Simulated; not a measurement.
Zr$_{8}$PS$_{14}$: course of a relaxation

Level of theory: DFT PBE, scalar-relativistic, plane waves, PAW. Settings: 420 eV cutoff, 2×2×2 k-mesh, shifted by half a step, Gaussian smearing of 0.02 eV, no spin polarisation.

What was changed: P after trading places with the vacancy, charge +0, atoms relaxed.

A cell with an odd number of electrons and no spin polarisation is a metal by construction and may be lower with spin.

In a supercell of 23 atoms the defect feels its periodic images, and the cell reads as a metal on the mesh, so a level in the gap can't be told from a carrier in the bands.

Spin polarisation was left out.

Command:

```bash
dft run input.yaml --threads 4 --pin off --max-ram 10240MiB --backend cpu --events-out ev --progress --plain --runs-dir out
```

Input:

```yaml
crystal:
  lattice:
    - [5.5278124674, -3.1914840161, 6.7579086874]
    - [5.5278124674, -3.1914840161, -6.7579086874]
    - [-1.8426041558, 9.5744520483, 0.0]
  atoms:
    - { symbol: Zr, position: [0.0, 0.0, 0.0] }
    - { symbol: Zr, position: [0.5, 0.5, 0.0] }
    - { symbol: Zr, position: [0.375, 0.375, 0.25] }
    - { symbol: Zr, position: [0.25, 0.25, 0.5] }
    - { symbol: Zr, position: [0.125, 0.125, 0.75] }
    - { symbol: Zr, position: [0.875, 0.875, 0.25] }
    - { symbol: Zr, position: [0.75, 0.75, 0.5] }
    - { symbol: Zr, position: [0.625, 0.625, 0.75] }
    - { symbol: P, position: [1.0238248521, 0.8095084812, 0.5] }
    - { symbol: S, position: [0.1011751479, 0.3154915188, 0.25] }
    - { symbol: S, position: [0.9761751479, 0.1904915188, 0.5] }
    - { symbol: S, position: [0.8511751479, 0.0654915188, 0.75] }
    - { symbol: S, position: [0.7261751479, 0.9404915188, 0.0] }
    - { symbol: S, position: [0.4761751479, 0.6904915188, 0.5] }
    - { symbol: S, position: [0.3511751479, 0.5654915188, 0.75] }
    - { symbol: S, position: [0.2261751479, 0.4404915188, 0.0] }
    - { symbol: S, position: [0.1488248521, 0.9345084812, 0.25] }
    - { symbol: S, position: [0.6488248521, 0.4345084812, 0.25] }
    - { symbol: S, position: [0.5238248521, 0.3095084812, 0.5] }
    - { symbol: S, position: [0.3988248521, 0.1845084812, 0.75] }
    - { symbol: S, position: [0.2738248521, 0.0595084812, 0.0] }
    - { symbol: S, position: [0.8988248521, 0.6845084812, 0.75] }
    - { symbol: S, position: [0.7738248521, 0.5595084812, 0.0] }
basis:
  ecutwfc: 420
  xc_grid: 2
kpoints:
  mp_grid: { grid: [2, 2, 2], shift: [0.5, 0.5, 0.5] }
hamiltonian:
  xc: pbe
scf:
  occupations: { method: gaussian, width: 0.02 }
output:
  forces: true
  stress: false
  eigenvalues: true
  write_density: true
  write_potential: true
  elf: true
  volumetric_format: npy
relax:
  adjacent_minimum: "off"
  f_tol: 0.02
  max_steps: 60
```

F is the free energy.

Steps:

```
step F − F(1) (eV) largest force component (eV/Å)
   1         0.0000                           1.052
   2        -0.6798                           0.720
   3        -0.9119                           0.829
   4        -1.0276                           0.205
   5        -1.0070                           0.290
   6        -1.0519                           0.059
   7        -1.0536                           0.032
   8        -1.0542                           0.009
```

Relaxed structure:

```
CELL_PARAMETERS angstrom
5.52781 -3.19148 6.75791
5.52781 -3.19148 -6.75791
-1.84260 9.57445 0.00000
ATOMIC_POSITIONS crystal
Zr 0.00566 0.01836 0.00835
Zr 0.48255 0.44965 0.96429
Zr 0.37418 0.38642 0.24941
Zr 0.24752 0.26015 0.49177
Zr 0.10116 0.10762 0.72808
Zr 0.91565 0.88324 0.25313
Zr 0.77304 0.73660 0.53360
Zr 0.61755 0.63673 0.76514
P 0.01000 0.79848 0.48620
S 0.10088 0.33210 0.25131
S 0.97079 0.18606 0.48810
S 0.83810 0.05636 0.74288
S 0.73010 0.94893 0.01290
S 0.48502 0.70005 0.50644
S 0.34630 0.56580 0.75985
S 0.22934 0.44366 0.99458
S 0.17100 0.94151 0.25229
S 0.64750 0.43768 0.24719
S 0.52242 0.31954 0.50363
S 0.38844 0.16118 0.72896
S 0.27004 0.06466 0.00015
S 0.90673 0.68371 0.77302
S 0.76484 0.56602 0.00873
```

The run converged. The run took 72 s on 4 threads of Intel(R) Xeon(R) 6975P-C (Granite Rapids), on a shared host, peak memory 1.7 GiB.